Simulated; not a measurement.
# Two self-consistent states of La2NiO4

An SCF can end in more than one state. Here La2NiO4, a database structure at a slightly changed volume, is run from each state found earlier: which lies lowest, and what else changes?

Program: an electronic-structure code. Level of theory: DFT, PBE, with U_eff = 2.5 eV on Ni d, plane waves, PAW. These are calculated values, not measurements.

## (1) The system as given

The structure is orthorhombic, space group Cmce (No. 64). Conventional cell: a = 5.458 Å, b = 12.530 Å, c = 5.536 Å, α = 90.00°, β = 90.00°, γ = 90.00°. La (site symmetry m) has 6 O at 2.34 to 2.64 Å as nearest neighbours. Ni (site symmetry 2/m) is surrounded by 6 O at 1.95 to 2.24 Å. Around O (site symmetry 2) lie 2 Ni at 1.95 Å and 4 La at 2.54 to 2.64 Å. Around O (site symmetry m) lie 1 Ni at 2.24 Å and 2 La at 2.34 to 2.55 Å.

Structure file:

```
CELL_PARAMETERS angstrom
-2.72893 0.00000 6.26503
0.00000 -5.53557 0.00000
2.72893 0.00000 6.26503
ATOMIC_POSITIONS crystal
La 0.36340 0.00990 0.36340
La 0.86340 0.49010 0.86340
La 0.63660 0.99010 0.63660
La 0.13660 0.50990 0.13660
Ni 0.00000 0.00000 0.00000
Ni 0.50000 0.50000 0.50000
O 0.74050 0.75000 0.24050
O 0.75950 0.25000 0.25950
O 0.25950 0.25000 0.75950
O 0.24050 0.75000 0.74050
O 0.17780 0.96030 0.17780
O 0.67780 0.53970 0.67780
O 0.82220 0.03970 0.82220
O 0.32220 0.46030 0.32220
```

The states: A, Ni5 up, Ni6 up (collinear spin); B, Ni5 down, Ni6 up (collinear spin). Each run reads its own saved solution as saved_state.

## (2) Run from state A

input.yaml reads:

```yaml
crystal:
  lattice:
    - [-2.72892661, 0.0, 6.26502945]
    - [0.0, -5.53556647, 0.0]
    - [2.72892661, 0.0, 6.26502945]
  atoms:
    - { symbol: La, position: [0.3634, 0.0099, 0.3634] }
    - { symbol: La, position: [0.8634, 0.4901, 0.8634] }
    - { symbol: La, position: [0.6366, 0.9901, 0.6366] }
    - { symbol: La, position: [0.1366, 0.5099, 0.1366] }
    - { symbol: Ni, position: [0.0, 0.0, 0.0], spin: 2.0 }
    - { symbol: Ni, position: [0.5, 0.5, 0.5], spin: 2.0 }
    - { symbol: O, position: [0.7405, 0.75, 0.2405] }
    - { symbol: O, position: [0.7595, 0.25, 0.2595] }
    - { symbol: O, position: [0.2595, 0.25, 0.7595] }
    - { symbol: O, position: [0.2405, 0.75, 0.7405] }
    - { symbol: O, position: [0.1778, 0.9603, 0.1778] }
    - { symbol: O, position: [0.6778, 0.5397, 0.6778] }
    - { symbol: O, position: [0.8222, 0.0397, 0.8222] }
    - { symbol: O, position: [0.3222, 0.4603, 0.3222] }
kpoints:
  mp_grid: { grid: [4, 3, 4], shift: [0.5, 0.0, 0.5] }
magnetization:
  spin_polarized: true
scf:
  occupations: { method: fermi_dirac }
  lower_state_search: "off"
  max_iter: 200
hamiltonian:
  pseudopotentials: { kind: paw }
  xc: pbe
  hubbard:
    projectors: all-electron-ortho-atomic
    sites: [{ species: Ni, l: d, u_eff: 2.5 }]
basis:
  ecutwfc: 420
  fft_grid_basis: typed
output:
  forces: true
  stress: true
  eigenvalues: true
  bader: true
  populations: true
  elf: true
  write_potential: true
  volumetric_format: npy
  dos:
    e_range: [-12, 8]
    de: 0.05
    projected: { site_lists: { La: [La], Ni: [Ni], O: [O] } }
checkpoint:
  read: saved_state
```

Standard output:

```text
Warning: checkpoint.read: basis.xc_grid differs: saved 1, current 2 (points along each axis for each point of the dense box; where the key is left out runs that use forces, runs that use the stress, dielectric runs by a finite field, finite-displacement phonons, runs of phonons.displacement_patterns under a GGA or a meta-GGA, phonons by method: dfpt, dielectric runs by the response, runs on support functions, runs on PAW files under a meta-GGA or a hybrid on one, runs at kind: all_electron or under a hybrid on a GGA, runs under a text's formulas of a gradient, and runs on PAW files that evaluate rPW86 or Becke's exchange or LYP's correlation can take a finer level, which can go by the root key accuracy; a number is taken as typed: the saved number, typed, holds this deck to the state's level, where the deck is accepted there); the SCF iterates at this deck's level from the saved density; a trajectory continued from that state goes on on another energy surface; basis.xc_grid: 1, typed and accepted, keeps it on the saved one
Warning: RAYON_NUM_THREADS=2 ignored (pool sized by the plan → 2); use --threads N
La: projections on atomic orbitals take those of the free atom [Kr 4d10] 4f0 5s2 5p6 5d1 6s2, of charge +0.00 (hamiltonian.pseudopotentials.projection_atoms); the dataset's partial waves leave at most 1.9e-5 of an orbital's norm unspanned inside its sphere
Ni: projections on atomic orbitals take those of the free atom [Ne] 3s2 3p6 3d8 4s2, of charge +0.00 (hamiltonian.pseudopotentials.projection_atoms); the dataset's partial waves leave at most 1.6e-6 of an orbital's norm unspanned inside its sphere
O: projections on atomic orbitals take those of the free atom [He] 2s2 2p4, of charge +0.00 (hamiltonian.pseudopotentials.projection_atoms); the dataset's partial waves leave at most 1.9e-8 of an orbital's norm unspanned inside its sphere
Engine: dft, x86_64-unknown-linux-gnu
Pseudopotentials: kind: paw
Pseudopotential: La, paw, valence charge 11, recommended cutoff 420 eV (normal), La.paw
Pseudopotential: Ni, paw, valence charge 18, recommended cutoff 420 eV (normal), Ni.paw
Pseudopotential: O, paw, valence charge 6, recommended cutoff 420 eV (normal), O.paw
Functional definition: PBE
  parameter kappa = 0.804
  parameter beta = 0.06672455060314922
  exchange = pbe_x(kappa = kappa, mu = beta*pi^2/3)
  correlation = pbe_c(beta = beta)
Crystal: 14 atoms, lattice volume = 189.281 Å³
Basis set: ecut = 420 eV, 3703 PW (Γ), exchange–correlation on 96×80×96 points (8 copies of the dense FFT grid, shifted against one another)
Bands: 80, of which v1, the nominal top of the filled ones, is band 64 counted from 1 (63 counted from 0)
Symmetry: 8 space group operations
Space group: Cmce (ITA 64), of the structure as read, at distance tolerance 5.7e-5 Å
Magnetic group: BNS 64.469 (UNI 567), of the structure as read, at distance tolerance 5.7e-5 Å
k-points: 12 of 48
Non-local potential: La, projectors of the file, l = 0: 3, l = 1: 2, l = 2: 2, l = 3: 3
Non-local potential: Ni, projectors of the file, l = 0: 3, l = 1: 2, l = 2: 3, l = 3: 1
Non-local potential: O, projectors of the file, l = 0: 2, l = 1: 2, l = 2: 1
PAW form: soft (Blöchl's): semilocal exchange-correlation on the pseudo side does not see the compensation charge
PAW one-centre angular grid: La, 590 points (default); XC on 64 Gauss nodes
PAW one-centre angular grid: Ni, 590 points (default); XC on 64 Gauss nodes
PAW one-centre angular grid: O, 110 points (default); XC on 64 Gauss nodes
Initial density: read from a saved state, or passed on in memory by an earlier SCF of this step, an earlier step, the calling program or the single point that the run made first
Starting moments: Σ|m| = 4 μB on 2 of 14 sites; this step starts from the density that it was given
Initial wavefunctions: pseudopotential atomic-orbital guess
Functional: x = pbe(κ = 0.804, μ = 0.2195149727645171), c = pbe(β = 0.06672455060314922)
iter 1 solved again at ethr=3.99e-5 eV; its pass at ethr=3.10e-3 eV (dr2=5.11e-2 eV) is discarded
SCF iter   1: F=—  HF=-41232.532229 eV  |F-HF|=—  |Δ(HF+E_count)|=         —  Δρ=2.06e-2 (↑4.23e-3 ↓2.06e-2)  dr2=5.10e-2  dr2_m=2.11e-1  M=3.876 μB ∫|m|=4.061 μB  β_m=1.00  ethr=3.99e-5  ⟨swp⟩=3.2  Hψ=10997  notcnv=0
preconditioner: auto → Resta (q_TF=auto, 2.556 Å⁻¹)  ε∞=7.0  [insulator: Δε(μ)=0.451 eV  Ē_g=11.195 eV  σ=0.100 eV  W_gap=0.51  n_scr=50 (ndim 8)  ℏωp=27.5 eV  f_vac=0.010  D(μ)=0.71/eV (n_scr^D=0)  ε∞_Penn≈7.0]
spin=Collinear: Resta preconditioning applied to the charge; magnetization (m = ρ↑ − ρ↓) channel mixes plain (no charge-response kernel on spin).
SCF iter   2: F=—  HF=-41233.786599 eV  |F-HF|=—  |Δ(HF+E_count)|=    1.25e0  Δρ=7.27e-3 (↑7.27e-3 ↓6.73e-3)  dr2=2.24e-2  dr2_m=1.06e-3  M=3.868 μB ∫|m|=3.976 μB  β_m=0.30  ethr=3.99e-5  ⟨swp⟩=2.8  Hψ=4183  notcnv=0
SCF iter   3: F=—  HF=-41234.044432 eV  |F-HF|=—  |Δ(HF+E_count)|=   2.58e-1  Δρ=3.84e-3 (↑3.84e-3 ↓3.54e-3)  dr2=6.56e-3  dr2_m=3.59e-4  M=3.870 μB ∫|m|=3.978 μB  β_m=0.30  ethr=1.75e-5  ⟨swp⟩=2.0  Hψ=2772  notcnv=0
SCF iter   4: F=—  HF=-41234.146217 eV  |F-HF|=—  |Δ(HF+E_count)|=   1.02e-1  Δρ=6.96e-4 (↑6.96e-4 ↓5.66e-4)  dr2=4.45e-4  dr2_m=2.41e-4  M=3.867 μB ∫|m|=3.973 μB  β_m=0.30  ethr=5.13e-6  ⟨swp⟩=2.3  Hψ=3440  notcnv=0
SCF iter   5: F=—  HF=-41234.148620 eV  |F-HF|=—  |Δ(HF+E_count)|=   2.40e-3  Δρ=3.31e-4 (↑3.25e-4 ↓3.31e-4)  dr2=4.72e-5  dr2_m=1.61e-4  M=3.866 μB ∫|m|=3.969 μB  β_m=0.30  ethr=3.47e-7  ⟨swp⟩=2.0  Hψ=3129  notcnv=0
SCF iter   6: F=—  HF=-41234.148900 eV  |F-HF|=—  |Δ(HF+E_count)|=   2.80e-4  Δρ=2.42e-4 (↑2.42e-4 ↓2.33e-4)  dr2=1.72e-5  dr2_m=8.96e-5  M=3.866 μB ∫|m|=3.968 μB  β_m=0.30  ethr=3.69e-8  ⟨swp⟩=2.0  Hψ=3329  notcnv=0
SCF iter   7: F=—  HF=-41234.149053 eV  |F-HF|=—  |Δ(HF+E_count)|=   1.53e-4  Δρ=1.85e-4 (↑1.85e-4 ↓1.56e-4)  dr2=2.75e-6  dr2_m=5.01e-5  M=3.866 μB ∫|m|=3.967 μB  β_m=0.30  ethr=1.34e-8  ⟨swp⟩=2.0  Hψ=3344  notcnv=0
SCF iter   8: F=—  HF=-41234.149128 eV  |F-HF|=—  |Δ(HF+E_count)|=   7.53e-5  Δρ=1.37e-4 (↑1.37e-4 ↓1.30e-4)  dr2=8.37e-7  dr2_m=3.07e-5  M=3.866 μB ∫|m|=3.966 μB  β_m=0.30  ethr=2.15e-9  ⟨swp⟩=2.2  Hψ=3398  notcnv=0
SCF iter   9: F=—  HF=-41234.149170 eV  |F-HF|=—  |Δ(HF+E_count)|=   4.24e-5  Δρ=1.06e-4 (↑1.06e-4 ↓9.67e-5)  dr2=1.05e-6  dr2_m=1.75e-5  M=3.866 μB ∫|m|=3.965 μB  β_m=0.30  ethr=6.54e-10  ⟨swp⟩=3.0  Hψ=3726  notcnv=0
Mixer restart at iter 9: flushing history
spin-set hold released at iteration 9 (site moments contracting): the magnetisation degrees of freedom join the quasi-Newton model from the next iteration; the mixer history was flushed
SCF iter  10: F=—  HF=-41234.149193 eV  |F-HF|=—  |Δ(HF+E_count)|=   2.26e-5  Δρ=8.52e-5 (↑7.80e-5 ↓8.52e-5)  dr2=2.01e-7  dr2_m=1.15e-5  M=3.866 μB ∫|m|=3.965 μB  β_m=0.65  ethr=6.54e-10  ⟨swp⟩=2.5  Hψ=3480  notcnv=0
SCF iter  11: F=—  HF=-41234.149221 eV  |F-HF|=—  |Δ(HF+E_count)|=   2.84e-5  Δρ=4.11e-5 (↑4.11e-5 ↓3.87e-5)  dr2=4.29e-6  dr2_m=9.98e-7  M=3.866 μB ∫|m|=3.963 μB  β_m=0.60  ethr=7.81e-11  ⟨swp⟩=17.8  Hψ=20149  notcnv=0
SCF iter  12: F=—  HF=-41234.149222 eV  |F-HF|=—  |Δ(HF+E_count)|=   7.20e-7  Δρ=1.05e-5 (↑7.95e-6 ↓1.05e-5)  dr2=1.84e-7  dr2_m=1.07e-7  M=3.865 μB ∫|m|=3.962 μB  β_m=0.76  ethr=1.57e-10  ⟨swp⟩=3.0  Hψ=4186  notcnv=0
SCF iter  13: F=-41234.149222 eV  HF=-41234.149222 eV  |F-HF|=7.79e-8  |Δ(HF+E_count)|=   2.35e-7  Δρ=5.65e-6 (↑5.65e-6 ↓4.66e-6)  dr2=9.69e-8  dr2_m=1.34e-8  M=3.865 μB ∫|m|=3.962 μB  ethr=7.81e-11  ⟨swp⟩=9.8  Hψ=13718  notcnv=0
SCF 1 converged in 13 iterations: F = -41234.149222 eV  dr2 = 9.69e-8
SCF converged after 13 iterations
Magnetization: 3.8654 μB (65.9327 up, 62.0673 down)
Absolute magnetization: 3.9617 μB (∫|ρ↑−ρ↓|, with the PAW one-centre terms)
Spin contamination: 0.0184 ħ² per cell (⟨S²⟩ above its minimum at these occupations)
Per-site moments (μB) at R_I (Å): [(0.003104003988405779, 0.965963926099004), (0.003104003988405804, 0.9659639260990043), (0.003104003988405786, 0.965963926099004), (0.003104003988405817, 0.965963926099004), (1.541157161812366, 0.8031667986303852), (1.541157161812364, 0.8031667986303854), (0.08685685954453143, 0.8031667986303852), (0.08685685954453136, 0.8031667986303854), (0.08685685954453146, 0.8031667986303854), (0.0868568595445314, 0.8031667986303852), (0.06355848646389764, 0.9234461195002238), (0.06355848646389795, 0.9234461195002235), (0.06355848646389807, 0.9234461195002235), (0.06355848646389771, 0.9234461195002238)]
Free energy (F): -41234.149222 eV
Harris-Foulkes:  -41234.149222 eV  (|F-HF|=7.79e-8)
Internal energy: -41234.116883 eV  (E = F + TS)
E sigma→0 (E₀):  -41234.133053 eV
Entropy (-TS):   -0.032339 eV (-2.310 meV/atom)
Fermi energy:    14.083391 eV
--- Per-component energies (eV) ---
  E_band       = -646.908724
  E_kinetic    = 2728.083194
  E_local      = -14469.621944  (includes V_loc(G=0)·N_el)
  E_nonlocal   = 2052.542716
  E_hartree    = 6110.547320
  E_xc         = -1320.723677
  E_vxc        = -1566.851168  (∫ρ·V_xc dr)
  E_hubbard    = 1.113094  (on-site DFT+U / exact-exchange correction)
  E_vhub       = -18.590585  (the Hubbard potential's part of the band-sum identity)
  E_paw        = -26193.739911  (= ΣΔE_a)
  E_vpaw       = -1593.619601  (= ΣTr[D̂ρ^β])
  E_aug_tail   = 0.020373  (compensation charges beyond the density's cutoff)
  E_ewald      = -10142.338048
  E_smearing   = -0.032339  (= −TS)
  E_closure    = 0.000000  (closes the sum)
  Σ components = -41234.149222   (vs F -41234.149222, Δ=0.00e0)
--- Forces (eV/Å), atoms counted from 1 ---
  atom   1  La     0.00000000    -0.02905891    -0.00107289
  atom   2  La     0.00000000     0.02905891    -0.00107289
  atom   3  La    -0.00000000     0.02905891     0.00107289
  atom   4  La    -0.00000000    -0.02905891     0.00107289
  atom   5  Ni     0.00000000     0.00000000    -0.00000000
  atom   6  Ni     0.00000000     0.00000000     0.00000000
  atom   7  O      0.00000000     0.00000000    -0.12661115
  atom   8  O      0.00000000    -0.00000000     0.12661115
  atom   9  O      0.00000000     0.00000000     0.12661115
  atom  10  O      0.00000000    -0.00000000    -0.12661115
  atom  11  O      0.00000000     0.05341272     0.13347778
  atom  12  O      0.00000000    -0.05341272     0.13347778
  atom  13  O     -0.00000000    -0.05341272    -0.13347778
  atom  14  O     -0.00000000     0.05341272    -0.13347778
  max |Σ_I F_I| component: 8.33e-17 eV/Å
--- Stress (GPa, compression-positive) ---
        3.888760      -0.000000      -0.000000
       -0.000000       4.101466      -0.000000
       -0.000000      -0.000000       2.188911
  P = ⅓ Tr σ = 3.3930 GPa (33.930 kbar)
--- Band table (eV; the first three rows and the last of 24) ---
  k-point 0 ↑: bands = ["-91.4410", "-91.4410", "-51.8961", "-51.8960", "-51.7972", "-51.7969", "-51.7885", "-51.7882", "-18.9308", "-18.7602", "-18.7252", "-18.6629", "-6.6048", "-5.8478", "-5.7111", "-5.2090", "-5.1813", "-5.0490", "-4.9142", "-4.8308", "-3.0085", "-2.8284", "-2.7698", "-2.4590", "-2.3584", "-2.3118", "-2.0674", "-2.0598", "-1.8971", "-1.6982", "-1.5499", "-1.1674", "5.4535", "6.2417", "7.2252", "7.7731", "7.7890", "7.8533", "8.0109", "8.0959", "8.1852", "8.3041", "8.9855", "9.1678", "9.1754", "9.3339", "9.4349", "9.5466", "9.5768", "9.6294", "9.7844", "9.8925", "10.1926", "10.3692", "10.3886", "10.4310", "10.6400", "10.8178", "10.8243", "10.9069", "11.0624", "11.3338", "11.3351", "11.4098", "11.9486", "14.2473", "14.6448", "15.4268", "15.4658", "15.7813", "15.7894", "15.8299", "15.8762", "15.8791", "15.9885", "15.9934", "16.0166", "16.0456", "16.0457", "16.0683"]
  k-point 1 ↑: bands = ["-91.4410", "-91.4410", "-51.8961", "-51.8960", "-51.7971", "-51.7969", "-51.7884", "-51.7882", "-18.8835", "-18.7784", "-18.7383", "-18.6777", "-6.4922", "-5.9588", "-5.7261", "-5.3394", "-5.2791", "-5.0904", "-5.0163", "-4.8858", "-2.8117", "-2.7849", "-2.5756", "-2.4496", "-2.3348", "-2.1973", "-2.1746", "-2.0342", "-1.7104", "-1.6141", "-1.4892", "-1.2924", "5.8079", "6.4112", "7.3659", "7.4622", "7.4847", "7.7850", "7.8911", "8.1285", "8.1640", "8.2664", "8.6165", "8.7777", "9.0426", "9.1445", "9.4154", "9.5813", "9.6101", "9.7564", "9.8028", "10.0865", "10.2311", "10.2652", "10.2772", "10.5072", "10.5218", "10.6506", "10.7163", "11.1387", "11.1849", "11.3160", "11.4087", "11.4741", "11.7619", "13.6643", "14.7820", "15.4160", "15.6411", "15.7693", "15.8231", "15.8339", "15.8835", "15.9254", "16.0167", "16.0267", "16.0539", "16.0809", "16.0889", "16.0976"]
  k-point 2 ↑: bands = ["-91.4410", "-91.4410", "-51.8961", "-51.8961", "-51.7970", "-51.7970", "-51.7883", "-51.7883", "-18.8428", "-18.8082", "-18.7301", "-18.6941", "-6.3346", "-6.1807", "-5.4818", "-5.4786", "-5.4423", "-5.2885", "-5.1111", "-4.8859", "-2.7257", "-2.6111", "-2.6002", "-2.3558", "-2.3521", "-2.2437", "-2.1025", "-1.9819", "-1.5911", "-1.4514", "-1.3783", "-1.3332", "6.5730", "6.6783", "6.8814", "6.8831", "7.5735", "7.7665", "7.8609", "7.9418", "8.1158", "8.2343", "8.3341", "8.3867", "8.9924", "9.1327", "9.4376", "9.5061", "9.5438", "9.5675", "9.8791", "10.0733", "10.1521", "10.2733", "10.4267", "10.4274", "10.6085", "10.6965", "10.8084", "10.9160", "10.9493", "11.2264", "11.4753", "11.7775", "12.4652", "12.4815", "15.4090", "15.4289", "15.5624", "15.5713", "15.8466", "15.9057", "15.9170", "15.9276", "16.0022", "16.0326", "16.0978", "16.1011", "16.1253", "16.1472"]
  k-point 11 ↓: bands = ["-89.4009", "-89.4009", "-49.9170", "-49.9169", "-49.8032", "-49.8031", "-49.7982", "-49.7981", "-18.8102", "-18.7925", "-18.7624", "-18.6993", "-6.3720", "-6.1316", "-5.5145", "-5.3185", "-5.3010", "-5.1027", "-4.6711", "-4.6000", "-2.6851", "-2.5864", "-2.5334", "-2.4912", "-2.4319", "-2.2644", "-2.1992", "-2.0122", "-1.4387", "-1.3786", "-1.3032", "-1.2280", "6.7195", "7.5875", "7.7881", "8.0165", "8.0485", "8.1347", "8.5583", "8.6165", "8.8801", "9.0446", "9.1748", "9.2461", "9.3225", "9.3804", "9.4004", "9.6873", "9.8708", "9.9407", "10.1970", "10.2788", "10.4655", "10.4983", "10.5302", "10.5584", "10.9157", "11.3562", "11.3705", "11.5364", "11.7704", "11.9032", "14.3710", "14.6413", "15.0909", "15.2774", "15.4422", "15.5533", "15.6695", "15.8614", "15.8667", "15.9615", "16.0048", "16.0072", "16.0691", "16.0721", "16.0910", "16.1036", "16.1127", "16.1725"]
Occupation matrices written to <dir>
--- Löwdin populations: 14 sites ---
  site symbol       q [e]    m [muB]
     0     La     10.1395    -0.0001
     1     La     10.1395    -0.0001
     2     La     10.1395    -0.0001
     3     La     10.1395    -0.0001
     4     Ni     16.7787     1.5396
     5     Ni     16.7787     1.5396
     6      O      6.7199     0.1243
     7      O      6.7199     0.1243
     8      O      6.7199     0.1243
     9      O      6.7199     0.1243
    10      O      6.6485     0.0707
    11      O      6.6485     0.0707
    12      O      6.6485     0.0707
    13      O      6.6485     0.0707
  spilling = 0.003210 (of n_electrons = 128.000000)
--- Bader charges: 14 sites ---
  site symbol  charge [e]  shift [e]    m [muB]
     0     La      2.0241     0.0001     0.0027
     1     La      2.0241     0.0001     0.0027
     2     La      2.0241     0.0001     0.0027
     3     La      2.0241     0.0001     0.0027
     4     Ni      1.1691     0.0071     1.6075
     5     Ni      1.1691     0.0071     1.6075
     6      O     -1.2828     0.0036     0.0949
     7      O     -1.2828     0.0036     0.0949
     8      O     -1.2828     0.0036     0.0949
     9      O     -1.2828     0.0036     0.0949
    10      O     -1.3258     0.0002     0.0650
    11      O     -1.3258     0.0002     0.0650
    12      O     -1.3258     0.0002     0.0650
    13      O     -1.3258     0.0002     0.0650
  estimated error of the sums over rays = 4.0e-4 e
```

Run time: 1.8 min. Hardware: 2 threads of an x86-64 CPU, shared host; peak memory 0.94 GiB.

## (3) State A: levels and charges

States per cell by energy window, from dos.tsv and pdos.tsv (tetrahedra; eV from the Fermi level):

```tsv
from	to	total	up	down	La d	La f	Ni d	O p
-8.0	-7.0	2.19	1.25	0.94	0.12	0.02	0.60	1.23
-7.0	-6.0	8.88	6.06	2.82	0.79	0.07	2.66	4.74
-6.0	-5.0	11.03	4.92	6.11	1.12	0.10	3.10	6.22
-5.0	-4.0	15.13	7.07	8.05	1.81	0.29	1.91	10.39
-4.0	-3.0	15.55	8.49	7.06	0.68	0.43	3.44	10.46
-3.0	-2.0	8.84	3.92	4.92	0.29	0.13	3.99	4.19
-2.0	-1.0	1.01	0.93	0.08	0.02	0.02	0.36	0.56
-1.0	0.0	0.52	0.52	0.00	0.01	0.01	0.18	0.31
0.0	1.0	3.18	0.34	2.84	0.41	0.35	1.98	0.32
```

The bands computed are complete only to about 2.0 eV above the Fermi level.

Gathered by element (positive charge: electrons given up): Löwdin charges also hold the electrons that the projection spills.

```tsv
element	atoms	Bader charge (e)	Bader volume (Å³)	Löwdin charge (e)	Bader moment, size (μB)
La	4	+2.02	18.2	+0.86	0.00
Ni	2	+1.17	8.2	+1.22	1.61
O	8	-1.33 to -1.28	10.6 to 14.4	-0.72 to -0.65	0.06 to 0.09
```

Löwdin charges rest on a small set of atomic orbitals that misses 0.3 % of the electrons, so they need not add up to the cell's charge and can differ from Bader's even in sign.

Eigenvalues of the corrected shells' occupation matrices:

```tsv
atom	shell	spin	eigenvalues
Ni5	d	up	0.98 0.99 0.99 0.99 0.99
Ni5	d	down	0.20 0.23 0.98 0.98 0.99
Ni6	d	up	0.98 0.99 0.99 0.99 0.99
Ni6	d	down	0.20 0.23 0.98 0.98 0.99
```

The main site moments: Ni5 up, Ni6 up.

(Continued in part 2 of 2.)
